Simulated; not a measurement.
## How far is PAW off for TlBiS2?

```
Tl Bi S
1.0
     2.05205    1.18475    7.29067
    -2.05205    1.18475    7.29067
     0.00000   -2.36950    7.29067
Tl Bi S
1 1 2
Cartesian
  0.0000 0.0000 10.9360
  0.0000 0.0000 0.0000
  0.0000 0.0000 5.7392
  0.0000 0.0000 16.1328
```

Atoms are numbered in the order listed.

The cell is a measured one (Crystallography Open Database entry 2209681); the temperature and pressure of the measurement aren't taken into account, and nothing was relaxed.

No spin–orbit coupling, which matters for the heavy atoms here.

Methods: DFT, PBE, PAW with the program's default frozen-core files, scalar-relativistic; DFT, PBE, all-electron PAW with datasets made for the crystal, scalar-relativistic; DFT, PBE, all-electron LAPW, scalar-relativistic.

For PAW: a Γ-centred 8×8×8 k mesh, Fermi–Dirac smearing of 0.03 eV, cutoff 420 eV, no spin polarisation. The crystal-made all-electron datasets (AE datasets) take a cutoff of 260 eV at this cell. LAPW targets a basis error of 1 meV/atom. The runs share mesh, smearing and spin set-up. Plane-wave (PAW) pressures include the program's estimate of the Pulay term.

Stress and pressure are positive in compression.

No spin–orbit coupling: at heavy atoms the gradients can be off by tens of per cent for that reason.

Levels count from the top of the valence band.

| quantity | PAW | AE datasets | LAPW |
| --- | --- | --- | --- |
| pressure (GPa) | 2.34 | 2.35 | 2.35 |
| stress xx (GPa) | 2.29 | 2.30 | 2.30 |
| stress zz (GPa) | 2.44 | 2.45 | 2.45 |
| force on S3, z (eV/Å) | -0.115 | -0.117 | -0.117 |
| band gap (eV) | 0.348 | 0.348 | 0.348 |
| highest filled level at H2 (eV) | -1.249 | -1.249 | -1.249 |
| lowest empty level at H2 (eV) | 2.360 | 2.361 | 2.361 |
| highest filled level at T (eV) | -0.666 | -0.667 | -0.667 |
| lowest empty level at T (eV) | 1.249 | 1.251 | 1.251 |
| highest filled level at S0 (eV) | -0.971 | -0.971 | -0.971 |
| lowest empty level at S0 (eV) | 1.842 | 1.843 | 1.843 |
| field gradient Vzz at Tl1 (10²¹ V/m²) | -7.17 | -7.42 | – |
| field gradient Vzz at Bi2 (10²¹ V/m²) | 1.77 | 1.90 | – |
| field gradient Vzz at S3 (10²¹ V/m²) | -0.54 | -0.54 | – |

PAW's pressure differs from the LAPW value by about 0.01 GPa or less.

Time and hardware: 3 timed runs behind this (inputs of 4 atoms) took 39 s to 1.8 min of wall time each, on one thread (processor not recorded). Launch command: `dft run input.yaml --threads 1 --pin off --max-ram 3072MiB --backend cpu --events-out ev --progress --plain --runs-dir out`. The program was a development build.
